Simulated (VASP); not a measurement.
Crystal: BeNi.

```
CELL_PARAMETERS angstrom
2.58700 0.00000 0.00000
0.00000 2.58700 0.00000
0.00000 0.00000 2.58700
ATOMIC_POSITIONS crystal
Ni 0.50000 0.50000 0.50000
Be 0.00000 0.00000 0.00000
```

The cell comes from a database or a generator and needn't be the stable form of this composition.

* Program: VASP 6.6.1
* Task: single point
* Functional: PBE
* Potentials or basis: VASP PAW PBE potentials, release 64 (Ni, Be)
* Cutoff: 520 eV
* k mesh: 10 × 10 × 10
* Occupations: fermi-dirac, width 0.05 eV
* Spin: collinear spin, ferromagnetic start
* Starting moments: [1.0, 0.0] μB

On this cell: pressure 5.7 GPa; largest force zero by symmetry; net moment 0.00 μB per cell; band gap on the k mesh none (metal or under the smearing width).

The same run follows on a disturbed copy (atoms moved at random, drawn with an rms of 0.05 Å):

```
Ni Be
1.0
     2.58700    0.00000    0.00000
     0.00000    2.58700    0.00000
     0.00000    0.00000    2.58700
Ni Be
1 1
Direct
  0.50299 0.51025 0.51094
  0.01814 0.01334 0.98009
```

**Question.** What does the disturbed cell give?

**Answer.** The energy (extrapolated to zero smearing) moves by +14.5 meV/atom; pressure 6.3 GPa; largest force 0.649 eV/Å; net moment 0.00 μB per cell; band gap on the k mesh none (metal or under the smearing width).

Forces on the atoms (eV/Å):
```
Ni   0.288  0.059 -0.578
Be  -0.288 -0.059  0.578
```

Stress tensor (GPa, compression positive):
```
 6.46  0.06 -0.57
 0.06  6.65 -0.12
-0.57 -0.12  5.91
```

Time and hardware: of two timed runs behind this (PBE single point; inputs of 2 atoms), the shorter took 22 s of wall time and the longer 2.7 min, on one MPI rank of Intel Xeon Platinum 8488C (Sapphire Rapids). Launch command: `mpirun -np 1 vasp_std > vasp.out`. The hosts were shared with other jobs, which can slow a run.
